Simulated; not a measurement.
# Mechanical response of ZrRu (Pm-3m)

```
CELL_PARAMETERS angstrom
3.23195 0.00000 0.00000
0.00000 3.23195 0.00000
0.00000 0.00000 3.23195
ATOMIC_POSITIONS crystal
Zr 0.50000 0.50000 0.50000
Ru 0.00000 0.00000 0.00000
```

Computed, not measured; unless marked otherwise by PBEsol, all-electron LAPW, scalar-relativistic. k mesh 14×14×14, Fermi-Dirac smearing of 0.080 eV, basis error target 1 meV/atom. The cell was relaxed by PAW under this functional.

The cell is cubic and carries a residual pressure of 0.01 GPa at this level. Each strain component that symmetry leaves independent is applied at ±0.005, the ions relax wherever a strain frees them, and the stress (tension positive, GPa) is read. Shears are engineering strains, γ = 2ε.

```json
{"strain": "xx", "size": "-0.005", "σxx": "-1.8215", "σyy": "-0.6122", "σzz": "-0.6122", "σyz": "0.0000", "σxz": "0.0000", "σxy": "0.0000"}
{"strain": "xx", "size": "+0.005", "σxx": "1.7452", "σyy": "0.5793", "σzz": "0.5793", "σyz": "0.0000", "σxz": "0.0000", "σxy": "0.0000"}
{"strain": "yz", "size": "-0.005", "σxx": "-0.0141", "σyy": "-0.0125", "σzz": "-0.0125", "σyz": "-0.3353", "σxz": "0.0000", "σxy": "0.0000"}
{"strain": "yz", "size": "+0.005", "σxx": "-0.0141", "σyy": "-0.0125", "σzz": "-0.0125", "σyz": "0.3353", "σxz": "0.0000", "σxy": "0.0000"}
```

A central difference gives one constant, for example C11 ≈ (1.7452 − (-1.8215))/(0.01) = 356.7 GPa; the program then imposes the crystal's symmetry on the whole matrix.

Task: What are the independent elastic constants?

Result: C11 = 356.7, C12 = 119.2, C44 = 67.1 GPa.

Task: Do they meet the Born conditions?

Result: C11 − C12 = 237.5, C11 + 2C12 = 595.0 and C44 = 67.1 GPa must all be positive, so the crystal is elastically stable; that says nothing yet of its phonons.

Task: What moduli does a random aggregate of grains have?

Result: B = (C11 + 2C12)/3 = 198.3 GPa. G_V = (C11 − C12 + 3C44)/5 = 87.7 and G_R = 5(C11 − C12)C44/(4C44 + 3(C11 − C12)) = 81.2, so G_H = 84.5 GPa. Then E = 9BG/(3B + G) = 221.9 GPa, ν = (3B − 2G)/(6B + 2G) = 0.314 and B/G = 2.35, on the ductile side of Pugh's 1.75 (a rule of thumb).

Task: With the density of 9.458 g/cm³, how fast does sound travel, and what Debye temperature follows?

Result: 

```tsv
direction	slow (m/s)	middle (m/s)	fast (m/s)
[100]	2663	2663	6141
[110]	2663	3543	5678
[111]	3276	3276	5516
```

The mean of v⁻³ over directions and branches gives v_m = 3321 m/s and θ_D = (ħ/k_B) v_m (6π²n)^(1/3) = 385 K, n being atoms per volume. Young's modulus spans 181 to 297 GPa over directions, and the universal anisotropy index is 0.40.

Task: How far do the constants move if PAW replaces LAPW in the same cell?

Result: 

| constant | LAPW (GPa) | PAW (GPa) | difference |
| --- | --- | --- | --- |
| C11 | 356.7 | 356.5 | -0.2 |
| C12 | 119.2 | 119.2 | 0.0 |
| C44 | 67.1 | 67.0 | -0.1 |

Task: What happens at 10 GPa (cell relaxed there)?

Result: The volume falls to 0.9552 of its value, and C11 = 409.3, C12 = 153.1, C44 = 79.4 GPa (slopes of the stress), in this structure whether or not another phase takes over.

Caveats: responses of metals move with mesh and smearing; the frozen-core PAW files of the compared runs were fitted under PBE, their cores solved anew for this functional.

Run times: 3 timed runs behind this (PBEsol elastic-constant; inputs of 2 atoms) took 34 s to 5.8 min of wall time each, on one thread of Intel Xeon Platinum 8488C (Sapphire Rapids). Launch command: `dft run input.yaml --threads 1 --pin off --max-ram 2048MiB --backend cpu --events-out ev --progress --plain --runs-dir out`. The hosts were shared with other jobs. The program was a development build.
